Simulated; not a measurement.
# CuCl (Nantokite): lattice vibrations and screening

The task, for CuCl (Nantokite): relax the cell, relax to small forces and stress and compute the phonons at Γ and, if it has a gap, its response to an electric field.

The COD entry's cell or inner coordinates are ideal or old and differ from later refinements, so a difference from it is no clean test against experiment.

Program: an electronic-structure code. Level of theory: DFT r2SCAN, scalar-relativistic, plane waves, PAW. These are calculated values, not measurements.

**Experimental background.**

A printed reference work, data compilation reports, for a bulk crystal of CuCl: lattice constant a 5.416 Å.

The runs below are set against these values where they give the same quantity.

### Step 1. Starting point

The structure is cubic, space group F-43m (No. 216). Conventional cell: a = 5.406 Å, b = 5.406 Å, c = 5.406 Å, α = 90.00°, β = 90.00°, γ = 90.00°. Cu (site symmetry -43m) has 4 Cl at 2.34 Å as nearest neighbours. Around Cl (site symmetry -43m) lie 4 Cu at 2.34 Å.

Coordinates:

```cif
data_structure
_symmetry_space_group_name_H-M 'P 1'
_symmetry_Int_Tables_number 1
_cell_length_a 3.8224
_cell_length_b 3.8224
_cell_length_c 3.8224
_cell_angle_alpha 60.000
_cell_angle_beta 60.000
_cell_angle_gamma 60.000
_cell_volume 39.49
loop_
_atom_site_label
_atom_site_type_symbol
_atom_site_fract_x
_atom_site_fract_y
_atom_site_fract_z
_atom_site_occupancy
Cu1 Cu 0.00000 0.00000 0.00000 1
Cl1 Cl 0.25000 0.25000 0.25000 1
```

The structure comes from the Crystallography Open Database.

### Step 2. A first look at the start

The input, input.yaml:

```yaml
crystal:
  lattice:
    - [0.0, 2.70285, 2.70285]
    - [2.70285, 0.0, 2.70285]
    - [2.70285, 2.70285, 0.0]
  atoms:
    - { symbol: Cu, position: [0.0, 0.0, 0.0] }
    - { symbol: Cl, position: [0.25, 0.25, 0.25] }
basis:
  ecutwfc: 500
kpoints:
  mp_grid: { grid: [6, 6, 6] }
hamiltonian:
  xc: r2scan
scf:
  occupations: { method: gaussian, width: 0.1 }
output:
  forces: true
  stress: true
  eigenvalues: true
```

Started as:

```sh
$ dft run input.yaml --threads 1 --pin off --max-ram 2560MiB --backend cpu --events-out ev --progress --plain --runs-dir out
```

The log of the run, shortened:

```text
[...]
SCF converged after 7 iterations
Free energy (F): -7715.857963 eV
[...]
E sigma→0 (E₀):  -7715.857963 eV
Fermi energy:    7.686633 eV
[...]
--- Forces (eV/Å), atoms counted from 1 ---
  atom   1  Cu    -0.00000000     0.00000000    -0.00000000
  atom   2  Cl    -0.00000000     0.00000000    -0.00000000
[...]
--- Stress (GPa, compression-positive) ---
       -1.432261       0.000000      -0.000000
        0.000000      -1.432261       0.000000
       -0.000000       0.000000      -1.432261
  P = ⅓ Tr σ = -1.4323 GPa (-14.323 kbar)
--- Band table (eV; the first three rows and the last of 16) ---
  k-point 0: bands = ["-107.5752", "-63.4629", "-63.4629", "-63.4629", "-10.6191", "2.0391", "2.0391", "2.0391", "5.7408", "5.7408", "7.2241", "7.2241", "7.2241", "8.1374", "14.3337", "14.3337", "14.3337"]
[...]
```

It took 6.5 s on 1 thread of AMD EPYC (Zen 3), shared host; peak memory 0.43 GiB.

The probe gives pressure -1.4 GPa, largest force 0.00 eV/Å, gap on this mesh 0.91 eV. By this gap the next run takes a mesh of 10×10×10 and a smearing of 0.02 eV.

### Step 3. Relaxing cell and atoms

Changes to input.yaml since step 2:

```diff
@@ -11,3 +11,3 @@
 kpoints:
-  mp_grid: { grid: [6, 6, 6] }
+  mp_grid: { grid: [10, 10, 10] }
 hamiltonian:
@@ -15,3 +15,3 @@
 scf:
-  occupations: { method: gaussian, width: 0.1 }
+  occupations: { method: gaussian, width: 0.02 }
 output:
@@ -20 +20,10 @@
   eigenvalues: true
+  write_density: true
+  write_potential: true
+  elf: true
+  volumetric_format: npy
+relax:
+  adjacent_minimum: "off"
+  f_tol: 0.005
+  max_steps: 80
+  cell: { stress_tol: 0.05 }
```

Started as:

```sh
$ dft run input.yaml --threads 1 --pin off --max-ram 2560MiB --backend cpu --events-out ev --progress --plain --runs-dir out
```

The log of the run:

```text
Warning: RAYON_NUM_THREADS=1 ignored (pool sized by the plan → 1); use --threads N
Engine: dft, x86_64-unknown-linux-gnu
Pseudopotentials: kind: paw
Pseudopotential: Cu, paw, valence charge 19, recommended cutoff 500 eV (meta_gga), Cu.paw
Pseudopotential: Cl, paw, valence charge 7, recommended cutoff 500 eV (meta_gga), Cl.paw
Functional definition: r2SCAN
  parameter k0 = 0.174
  parameter k1 = 0.065
  parameter a1 = 4.9479
  exchange = r2scan_x(k0 = k0, k1 = k1, a1 = a1)
  correlation = r2scan_c
Crystal: 2 atoms, lattice volume = 39.491 Å³
Basis set: ecut = 500 eV, 965 PW (Γ), exchange–correlation on 120×120×120 points (64 copies of the dense FFT grid, shifted against one another)
Bands: 17, of which v1, the nominal top of the filled ones, is band 13 counted from 1 (12 counted from 0)
Symmetry: 24 space group operations
Space group: F-43m (ITA 216), of the structure as read, at distance tolerance 3.4e-5 Å
k-points: 47 of 1000 (time reversal used)
Non-local potential: Cu, projectors of the file, l = 0: 3, l = 1: 2, l = 2: 3, l = 3: 1
Non-local potential: Cl, projectors of the file, l = 0: 2, l = 1: 2, l = 2: 2
PAW form: soft (Blöchl's): semilocal exchange-correlation on the pseudo side does not see the compensation charge
PAW frozen core: Cu, regenerated for the run's functional (the file was generated under x = pbe(κ = 0.804, μ = 0.2195149727645171), c = pbe(β = 0.06672455060314922))
PAW frozen core: Cl, regenerated for the run's functional (the file was generated under x = pbe(κ = 0.804, μ = 0.2195149727645171), c = pbe(β = 0.06672455060314922))
PAW one-centre angular grid: Cu, 590 points (default); XC on 160 Gauss nodes
PAW one-centre angular grid: Cl, 302 points (default); XC on 160 Gauss nodes
Initial density: superposition of atomic densities (neutral atoms: chi_scale 0, normalization atom), corrected by the library's trained network
Initial wavefunctions: pseudopotential atomic-orbital guess
Functional: x = r2scan, c = r2scan; τ floored in thin density (d = 2e-4 eV/Å³)
SCF iter   1: F=—  HF=-7715.880659 eV  |F-HF|=—  |Δ(HF+E_count)|=         —  Δρ=2.63e-2  dr2=1.56e-1  dr2_τ=2.02e-3  ethr=1.77e-3  ⟨swp⟩=5.9  Hψ=4244  notcnv=0
preconditioner: auto → none  [insulator: Δε(μ)=1.215 eV  Ē_g=11.180 eV  σ=0.020 eV  W_gap=1.00  n_scr=14 (ndim 8)  ℏωp=25.1 eV  f_vac=0.142  D(μ)=0.00/eV (n_scr^D=0)  ε∞_Penn≈6.0]
SCF iter   2: F=—  HF=-7715.911204 eV  |F-HF|=—  |Δ(HF+E_count)|=   3.05e-2  Δρ=2.67e-2  dr2=1.84e-1  dr2_τ=1.86e-3  ethr=5.99e-4  ⟨swp⟩=2.9  Hψ=1999  notcnv=0
SCF iter   3: F=—  HF=-7715.858283 eV  |F-HF|=—  |Δ(HF+E_count)|=   5.29e-2  Δρ=2.63e-3  dr2=1.36e-3  dr2_τ=2.47e-5  ethr=5.99e-4  ⟨swp⟩=2.0  Hψ=1574  notcnv=0
SCF iter   4: F=—  HF=-7715.858695 eV  |F-HF|=—  |Δ(HF+E_count)|=   4.12e-4  Δρ=1.46e-3  dr2=5.88e-4  dr2_τ=3.63e-5  ethr=5.23e-6  ⟨swp⟩=2.0  Hψ=1434  notcnv=0
SCF iter   5: F=—  HF=-7715.858562 eV  |F-HF|=—  |Δ(HF+E_count)|=   1.33e-4  Δρ=5.29e-4  dr2=7.49e-5  dr2_τ=4.76e-7  ethr=2.26e-6  ⟨swp⟩=2.0  Hψ=1223  notcnv=0
SCF iter   6: F=—  HF=-7715.858548 eV  |F-HF|=—  |Δ(HF+E_count)|=   1.43e-5  Δρ=2.58e-5  dr2=1.61e-7  dr2_τ=2.88e-8  ethr=2.88e-7  ⟨swp⟩=2.0  Hψ=1033  notcnv=0
SCF iter   7: F=-7715.858548 eV  HF=-7715.858548 eV  |F-HF|=2.74e-9  |Δ(HF+E_count)|=   1.09e-7  Δρ=3.89e-6  dr2=2.39e-9  dr2_τ=3.51e-10  ethr=3.85e-10  ⟨swp⟩=9.6  Hψ=5702  notcnv=0
SCF 1 converged in 7 iterations: F = -7715.858548 eV  dr2 = 2.39e-9
relax step   1: F+E_penalty+E_count = -7715.85854769 eV  Δ(F+E_penalty+E_count) = +0.000e0 eV  max|allowed force component| = 5.089e-17 eV/Å  Δτ_max = 0.0000 Å  P = -1.437 GPa  Ω = 39.491 Å³  (7 SCF iters, dr2 threshold 1.00e-7 eV, accepted)
Crystal: 2 atoms, lattice volume = 39.052 Å³
Initial density: handed on by an earlier stage of this run
Initial wavefunctions: those handed on with the density
iter 1 solved again at ethr=9.56e-7 eV; its pass at ethr=3.10e-3 eV (dr2=2.49e-4 eV) is discarded
SCF iter   1: F=—  HF=-7715.859696 eV  |F-HF|=—  |Δ(HF+E_count)|=         —  Δρ=8.93e-4  dr2=2.07e-4  dr2_τ=1.55e-3  ethr=9.56e-7  ⟨swp⟩=2.0  Hψ=4720  notcnv=0
preconditioner: auto → none  [insulator: Δε(μ)=0.929 eV  Ē_g=11.050 eV  σ=0.020 eV  W_gap=1.00  n_scr=14 (ndim 8)  ℏωp=25.2 eV  f_vac=0.138  D(μ)=0.00/eV (n_scr^D=0)  ε∞_Penn≈6.2]
SCF iter   2: F=—  HF=-7715.861881 eV  |F-HF|=—  |Δ(HF+E_count)|=   2.19e-3  Δρ=4.38e-4  dr2=7.25e-5  dr2_τ=8.63e-6  ethr=7.97e-7  ⟨swp⟩=2.0  Hψ=1598  notcnv=0
SCF iter   3: F=—  HF=-7715.861860 eV  |F-HF|=—  |Δ(HF+E_count)|=   2.17e-5  Δρ=2.57e-4  dr2=1.71e-5  dr2_τ=4.16e-7  ethr=2.79e-7  ⟨swp⟩=2.1  Hψ=1165  notcnv=0
SCF iter   4: F=—  HF=-7715.861858 eV  |F-HF|=—  |Δ(HF+E_count)|=   1.17e-6  Δρ=1.04e-4  dr2=3.78e-6  dr2_τ=1.82e-7  ethr=6.56e-8  ⟨swp⟩=2.2  Hψ=1207  notcnv=0
SCF iter   5: F=—  HF=-7715.861858 eV  |F-HF|=—  |Δ(HF+E_count)|=   6.30e-7  Δρ=5.27e-5  dr2=7.17e-7  dr2_τ=2.57e-8  ethr=1.45e-8  ⟨swp⟩=2.7  Hψ=1333  notcnv=0
SCF iter   6: F=-7715.861858 eV  HF=-7715.861858 eV  |F-HF|=2.22e-9  |Δ(HF+E_count)|=   1.23e-7  Δρ=3.35e-6  dr2=4.80e-9  dr2_τ=3.68e-10  ethr=7.69e-10  ⟨swp⟩=9.0  Hψ=5739  notcnv=0
SCF 2 converged in 6 iterations: F = -7715.861858 eV  dr2 = 4.80e-9
  Residual-converged pass: ⟨swp⟩=1.0  Hψ=988  notcnv=0  max |occ|·‖R‖ = 7.1e-9 eV (tolerance 1.0e-8 eV)  dr2=4.80e-9  dr2_τ=3.68e-10  dr2_onsite=1.38e-10  max |Δocc| = 1.4e-247
relax step   2: F+E_penalty+E_count = -7715.86185765 eV  Δ(F+E_penalty+E_count) = -3.310e-3 eV  max|allowed force component| = 2.544e-17 eV/Å  Δτ_max = 0.0000 Å  P = -0.864 GPa  Ω = 39.052 Å³  energy of the carried Pulay correction = +1.499e-4 eV  (6 SCF iters, dr2 threshold 2.00e-7 eV, accepted)
Crystal: 2 atoms, lattice volume = 38.409 Å³
Basis set: ecut = 500 eV, 941 PW (Γ), exchange–correlation on 120×120×120 points (64 copies of the dense FFT grid, shifted against one another)
iter 1 solved again at ethr=1.86e-6 eV; its pass at ethr=3.10e-3 eV (dr2=4.83e-4 eV) is discarded
SCF iter   1: F=—  HF=-7715.858913 eV  |F-HF|=—  |Δ(HF+E_count)|=         —  Δρ=1.37e-3  dr2=4.52e-4  dr2_τ=3.42e-3  ethr=1.86e-6  ⟨swp⟩=2.0  Hψ=4677  notcnv=0
preconditioner: auto → none  [insulator: Δε(μ)=0.959 eV  Ē_g=11.142 eV  σ=0.020 eV  W_gap=1.00  n_scr=14 (ndim 8)  ℏωp=25.4 eV  f_vac=0.134  D(μ)=0.00/eV (n_scr^D=0)  ε∞_Penn≈6.2]
SCF iter   2: F=—  HF=-7715.863794 eV  |F-HF|=—  |Δ(HF+E_count)|=   4.88e-3  Δρ=7.19e-4  dr2=1.77e-4  dr2_τ=1.77e-5  ethr=1.74e-6  ⟨swp⟩=2.0  Hψ=1599  notcnv=0
SCF iter   3: F=—  HF=-7715.863746 eV  |F-HF|=—  |Δ(HF+E_count)|=   4.72e-5  Δρ=4.02e-4  dr2=4.18e-5  dr2_τ=1.10e-6  ethr=6.81e-7  ⟨swp⟩=2.3  Hψ=1233  notcnv=0
SCF iter   4: F=—  HF=-7715.863742 eV  |F-HF|=—  |Δ(HF+E_count)|=   4.41e-6  Δρ=1.28e-4  dr2=6.00e-6  dr2_τ=4.11e-7  ethr=1.61e-7  ⟨swp⟩=2.3  Hψ=1216  notcnv=0
SCF iter   5: F=—  HF=-7715.863741 eV  |F-HF|=—  |Δ(HF+E_count)|=   8.38e-7  Δρ=5.30e-5  dr2=7.91e-7  dr2_τ=4.38e-8  ethr=2.31e-8  ⟨swp⟩=2.5  Hψ=1283  notcnv=0
SCF iter   6: F=-7715.863741 eV  HF=-7715.863741 eV  |F-HF|=1.99e-8  |Δ(HF+E_count)|=   4.37e-8  Δρ=1.42e-5  dr2=5.67e-8  dr2_τ=1.02e-9  ethr=7.69e-10  ⟨swp⟩=9.6  Hψ=5759  notcnv=0
SCF 3 converged in 6 iterations: F = -7715.863741 eV  dr2 = 5.67e-8
relax step   3: F+E_penalty+E_count = -7715.86374113 eV  Δ(F+E_penalty+E_count) = -1.883e-3 eV  max|allowed force component| = 2.776e-17 eV/Å  Δτ_max = 0.0000 Å  P = +0.050 GPa  Ω = 38.409 Å³  energy of the carried Pulay correction = +3.725e-4 eV  (6 SCF iters, dr2 threshold 2.00e-7 eV, accepted)
Crystal: 2 atoms, lattice volume = 38.444 Å³
iter 1 solved again at ethr=4.89e-9 eV; its pass at ethr=3.10e-3 eV (dr2=1.27e-6 eV) is discarded
SCF iter   1: F=—  HF=-7715.863720 eV  |F-HF|=—  |Δ(HF+E_count)|=         —  Δρ=6.31e-5  dr2=8.98e-7  dr2_τ=1.05e-5  ethr=4.89e-9  ⟨swp⟩=2.0  Hψ=4572  notcnv=0
preconditioner: auto → none  [insulator: Δε(μ)=0.971 eV  Ē_g=11.131 eV  σ=0.020 eV  W_gap=1.00  n_scr=14 (ndim 8)  ℏωp=25.4 eV  f_vac=0.134  D(μ)=0.00/eV (n_scr^D=0)  ε∞_Penn≈6.2]
SCF iter   2: F=—  HF=-7715.863735 eV  |F-HF|=—  |Δ(HF+E_count)|=   1.48e-5  Δρ=4.21e-5  dr2=5.66e-7  dr2_τ=4.08e-8  ethr=3.45e-9  ⟨swp⟩=2.0  Hψ=1410  notcnv=0
SCF iter   3: F=—  HF=-7715.863734 eV  |F-HF|=—  |Δ(HF+E_count)|=   1.74e-7  Δρ=1.63e-5  dr2=9.62e-8  dr2_τ=3.61e-9  ethr=2.18e-9  ⟨swp⟩=2.8  Hψ=1362  notcnv=0
SCF iter   4: F=—  HF=-7715.863734 eV  |F-HF|=—  |Δ(HF+E_count)|=   1.45e-8  Δρ=7.91e-6  dr2=2.09e-8  dr2_τ=9.54e-10  ethr=3.70e-10  ⟨swp⟩=2.0  Hψ=1197  notcnv=0
SCF iter   5: F=-7715.863734 eV  HF=-7715.863734 eV  |F-HF|=2.29e-9  |Δ(HF+E_count)|=   3.92e-9  Δρ=3.99e-6  dr2=3.84e-9  dr2_τ=1.48e-10  ethr=2.45e-11  ⟨swp⟩=7.0  Hψ=4227  notcnv=0
SCF 4 converged in 5 iterations: F = -7715.863734 eV  dr2 = 3.84e-9
relax step   4: F+E_penalty+E_count = -7715.86373431 eV  Δ(F+E_penalty+E_count) = +6.814e-6 eV  max|allowed force component| = 1.850e-17 eV/Å  Δτ_max = 0.0000 Å  P = -0.001 GPa  Ω = 38.444 Å³  energy of the carried Pulay correction = +3.603e-4 eV  (5 SCF iters, dr2 threshold 6.36e-9 eV, accepted)
Initial wavefunctions: pseudopotential atomic-orbital guess (no wavefunctions were taken with the density)
iter 1 solved again at ethr=3.02e-7 eV; its pass at ethr=3.10e-3 eV (dr2=7.85e-5 eV) is discarded
SCF iter   1: F=—  HF=-7715.863408 eV  |F-HF|=—  |Δ(HF+E_count)|=         —  Δρ=4.17e-5  dr2=1.63e-7  dr2_τ=4.12e-7  ethr=3.02e-7  ⟨swp⟩=3.0  Hψ=6364  notcnv=0
preconditioner: auto → none  [insulator: Δε(μ)=0.970 eV  Ē_g=11.132 eV  σ=0.020 eV  W_gap=1.00  n_scr=14 (ndim 8)  ℏωp=25.4 eV  f_vac=0.134  D(μ)=0.00/eV (n_scr^D=0)  ε∞_Penn≈6.2]
SCF iter   2: F=—  HF=-7715.863414 eV  |F-HF|=—  |Δ(HF+E_count)|=   6.38e-6  Δρ=4.34e-5  dr2=3.55e-7  dr2_τ=2.66e-8  ethr=6.26e-10  ⟨swp⟩=2.0  Hψ=1410  notcnv=0
SCF iter   3: F=—  HF=-7715.863414 eV  |F-HF|=—  |Δ(HF+E_count)|=   2.44e-7  Δρ=5.03e-5  dr2=6.13e-7  dr2_τ=7.28e-9  ethr=6.26e-10  ⟨swp⟩=2.0  Hψ=1410  notcnv=0
SCF iter   4: F=—  HF=-7715.863414 eV  |F-HF|=—  |Δ(HF+E_count)|=   1.80e-7  Δρ=2.78e-6  dr2=7.79e-10  dr2_τ=3.48e-10  ethr=6.26e-10  ⟨swp⟩=2.0  Hψ=1381  notcnv=0
SCF iter   5: F=—  HF=-7715.863414 eV  |F-HF|=—  |Δ(HF+E_count)|=   1.35e-9  Δρ=7.61e-7  dr2=4.54e-11  dr2_τ=3.39e-11  ethr=3.00e-12  ⟨swp⟩=2.0  Hψ=1410  notcnv=0
SCF iter   6: F=-7715.863414 eV  HF=-7715.863414 eV  |F-HF|=1.82e-12  |Δ(HF+E_count)|=  1.34e-10  Δρ=8.27e-8  dr2=6.46e-13  dr2_τ=1.46e-13  ethr=1.00e-12  ⟨swp⟩=5.0  Hψ=3264  notcnv=0
SCF 5 converged in 6 iterations: F = -7715.863414 eV  dr2 = 6.46e-13
relax step   5: F+E_penalty+E_count = -7715.86341404 eV  Δ(F+E_penalty+E_count) = +3.203e-4 eV  max|allowed force component| = 2.313e-17 eV/Å  Δτ_max = 0.0000 Å  P = -0.011 GPa  Ω = 38.444 Å³  stress off target by 1.13e-2 GPa  SCF on the basis re-selected at this cell (its energy is not comparable with the rows above)  (6 SCF iters)
basis re-selected at this cell: Δ(F+E_penalty+E_count) = +3.203e-4 eV, ΔP = -0.010 GPa vs the last step (what re-selecting the basis moved, of the pressure what is left beyond the Pulay correction that the steps carried, after the strain that the cell walked since its last selection, with what the two solves' SCF thresholds leave and, on support functions, any second-order correction that the steps lacked; it is no measure of the basis error at this ecutwfc). This SCF's stress stands 1.13e-2 GPa from its target on what of the cell is left free (relax.cell.stress_tol is 5.00e-2 GPa) and its largest allowed force component is 2.31e-17 eV/Å (relax.f_tol is 5.00e-3 eV/Å): within both
SCF converged after 6 iterations
Free energy (F): -7715.863414 eV
Harris-Foulkes:  -7715.863414 eV  (|F-HF|=1.82e-12)
Internal energy: -7715.863414 eV  (E = F + TS)
E sigma→0 (E₀):  -7715.863414 eV
Fermi energy:    8.072382 eV
--- Per-component energies (eV) ---
  E_band       = -539.251464
  E_kinetic    = 461.778184
  E_local      = -5834.960031  (includes V_loc(G=0)·N_el)
  E_nonlocal   = 443.515980
  E_hartree    = 2573.960091
  E_xc         = -185.055433
  E_vxc        = -254.523135  (∫ρ·V_xc dr)
  E_paw        = -2361.795000  (= ΣΔE_a)
  E_vpaw       = -518.179040  (= ΣTr[D̂ρ^β])
  E_aug_tail   = 0.000193  (compensation charges beyond the density's cutoff)
  E_vtau       = 15.196250  (kinetic-family band-sum trace: ∫τ·v_τ [+ j·A + Jᵃ·Aᵃ] dr)
  E_ewald      = -2812.869883
  E_core_change = -0.437515  (= ΣΔE_core)
  E_smearing   = -0.000000  (= −TS)
  E_closure    = -0.000000  (closes the sum)
  Σ components = -7715.863414   (vs F -7715.863414, Δ=0.00e0)
--- Forces (eV/Å), atoms counted from 1 ---
  atom   1  Cu    -0.00000000     0.00000000     0.00000000
  atom   2  Cl    -0.00000000     0.00000000     0.00000000
  max |Σ_I F_I| component: 1.94e-16 eV/Å
--- Stress (GPa, compression-positive) ---
       -0.011332      -0.000000      -0.000000
       -0.000000      -0.011332       0.000000
       -0.000000       0.000000      -0.011332
  P = ⅓ Tr σ = -0.0113 GPa (-0.113 kbar)
--- Band table (eV; the first three rows and the last of 47) ---
  k-point 0: bands = ["-107.2983", "-63.1850", "-63.1850", "-63.1850", "-10.4028", "2.2780", "2.2780", "2.2780", "6.0116", "6.0116", "7.5871", "7.5871", "7.5871", "8.5572", "14.6867", "14.6867", "14.6867"]
  k-point 1: bands = ["-107.2983", "-63.1851", "-63.1850", "-63.1850", "-10.3596", "2.0767", "2.2813", "2.2813", "6.0050", "6.0050", "7.3283", "7.5363", "7.5363", "9.0113", "14.4426", "14.8299", "14.8299"]
  k-point 2: bands = ["-107.2983", "-63.1852", "-63.1851", "-63.1851", "-10.2436", "1.5959", "2.2886", "2.2886", "5.9984", "5.9984", "6.9149", "7.4009", "7.4009", "9.8566", "14.0753", "15.1147", "15.1147"]
  k-point 46: bands = ["-107.2983", "-63.1855", "-63.1854", "-63.1853", "-9.7573", "1.0178", "1.5450", "2.0692", "5.8040", "5.9259", "6.2038", "6.4061", "6.7292", "12.6211", "13.3034", "15.8074", "15.9251"]
--- Relaxed structure (4 steps of the walk, 4 accepted, 1 SCFs on fresh bases) ---
  F+E_penalty+E_count = -7715.86341404 eV   max|allowed force component| = 2.313e-17 eV/Å   (the final SCF, on the basis selected at the relaxed cell)
  cell:  # Å, volume = 38.4443 Å³
    - [4.7259575605106605e-33, 2.678760520751701, 2.678760520751701]
    - [2.678760520751701, -7.260905146876218e-34, 2.678760520751701]
    - [2.678760520751701, 2.678760520751701, -2.5476860164477963e-34]
  atoms:
    - { symbol: Cu, position: [-7.227611145592732e-35, 1.613455171012293e-34, 1.949321054799786e-34] }
    - { symbol: Cl, position: [0.25, 0.25, 0.25] }
```

Run time: 77 s. Hardware: 1 thread of AMD EPYC (Zen 3), shared host; peak memory 0.5 GiB.

Step by step:

| step | energy from step 1 (eV/cell) | largest force component (eV/Å) | pressure (GPa) | volume (Å³) |
| --- | --- | --- | --- | --- |
| 1 | 0.0000 | 0.0000 | -1.44 | 39.49 |
| 2 | -0.0033 | 0.0000 | -0.86 | 39.05 |
| 3 | -0.0052 | 0.0000 | 0.05 | 38.41 |
| 4 | -0.0052 | 0.0000 | 0.00 | 38.44 |
| 5 | -0.0049 | 0.0000 | -0.01 | 38.44 |

Step 1 is the start. Step 5 repeats the geometry before it on a plane-wave basis chosen anew for that cell, so its energy need not be comparable with the rows above.

Lengths and angles in the start's conventional setting:

|  | before | after | change |
| --- | --- | --- | --- |
| a (Å) | 5.406 | 5.358 | -0.9 % |
| b (Å) | 5.406 | 5.358 | -0.9 % |
| c (Å) | 5.406 | 5.358 | -0.9 % |
| volume (Å³/atom) | 19.75 | 19.22 | -2.7 % |
| shortest distance (Å) | 2.341 | 2.320 | -0.9 % |
| space group (0.01 Å) | F-43m | F-43m | same |

The run keeps the 24 symmetry operations of the start, so it could not have lowered the symmetry.

The maps below are laid out on this run's own conventional cell (a, b, c = 5.358, 5.358, 5.358 Å).

Density in a lattice plane of the grid's cell (edges 5.36 and 5.36 Å, at 0.000 of the third edge), which holds Cu.

Ten even steps from '0' (0.01 e/Å³) to '9' (70.81 e/Å³):
```
531000000000000000000013
100000000000000000000000
000000000000000000000000
000000000000000000000000
000000000000000000000000
000000000000000000000000
000000000000000000000000
000000000000100000000000
000000000013531000000000
000000000016961000000000
000000000013531000000000
000000000000100000000000
000000000000000000000000
000000000000000000000000
000000000000000000000000
000000000000000000000000
000000000000000000000000
100000000000000000000000
531000000000000000000013
961000000000000000000016
```
Columns run along the first of these edges and rows up along the second, over one cell in 24 and 20 even steps from the bottom left corner. Atoms in the plane (fractional): Cu at (0.00, 0.00), Cu at (0.50, 0.50).

ELF in the same plane.

Ten even steps from ' ' (0.01) to '@' (0.93):
```
%%**--::....                          ....::--**
----::............              ............::--
..........::::::::..          ..::::::..........
........::--====--::..      ..::--====--::......
    ....--======--....      ....--======--....  
    ..::--====--::..............::--====--::..  
      ..::::::::..................::::::::..    
        ............::------::............      
              ....::--**%%**--::....            
              ....::==%%@@%%==::....            
              ....::--**%%**--::....            
        ............::------::............      
      ..::::::....................::::::::..    
    ..::--====--::..............::--====--::..  
    ....--======--....      ....--======--....  
........::--====--::..      ..::--====--::......
..........::::::::..          ..::::::::........
----::............              ............::--
%%**--::....                          ....::--**
@@%%==::....                          ....::==%%
```
Columns run along the first of these edges and rows up along the second, over one cell in 24 and 20 even steps from the bottom left corner. Atoms in the plane (fractional): Cu at (0.00, 0.00), Cu at (0.50, 0.50).

Both are smooth fields of the valence electrons: close to the nuclei they are not physical.

The highest ELF values outside the cores: 0.88 in the shell around Cl, 0.8 Å from Cl.

(Part 1 of 2 ends here.)
